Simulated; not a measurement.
## How far is PAW off for YbO?

```
CELL_PARAMETERS angstrom
0.04749 2.39828 2.39828
2.39828 0.04749 2.39828
2.39828 2.39828 0.04749
ATOMIC_POSITIONS crystal
Yb 0.00000 0.00000 0.00000
O 0.50000 0.50000 0.50000
```

Atom numbers follow the list: Yb1, O2.

The cell is the one relaxed in the Materials Project (mp-1216), not relaxed further here; entries there can be hypothetical. The listed cell was then made from it by scaling, straining or moving an atom.

Where the f shell is localised, expect the real compound to differ from this run without U.

No spin–orbit coupling, which matters for the heavy atoms here.

Levels of theory: DFT, LDA, PAW with the program's default frozen-core files, scalar-relativistic; DFT, LDA, all-electron LAPW, scalar-relativistic.

For PAW: a Γ-centred 10×10×10 k mesh, Fermi–Dirac smearing of 0.01 eV, cutoff 420 eV, no spin polarisation; the PAW files were made with PBE, and the program remakes their frozen cores for this functional. LAPW targets a basis error of 0.5 meV/atom. The runs share mesh, smearing and spin set-up. Plane-wave (PAW) pressures include the program's estimate of the Pulay term.

Stress and pressure are positive in compression.

The change that made this cell: equal xy, yz and zx engineering shear strains of +2 %.

PAW results:

```
       quantity    PAW
 pressure (GPa)  -7.25
stress yz (GPa)  -1.70
stress xz (GPa)  -1.70
stress xy (GPa)  -1.70
```

(1) What does LAPW (all electrons) give for the same quantities?

Answers

(1) 
| quantity | LAPW |
| --- | --- |
| pressure (GPa) | -7.21 |
| stress yz (GPa) | -1.69 |
| stress xz (GPa) | -1.69 |
| stress xy (GPa) | -1.69 |

Timing: of two timed runs behind this (inputs of 2 atoms), the shorter took 6.5 s of wall time and the longer 58 s, on one thread of Arm Neoverse V1. Launch command: `dft run input.yaml --threads 1 --pin off --max-ram 3072MiB --backend cpu --events-out ev --progress --plain --runs-dir out`. The hosts were shared, and the program was a development build.
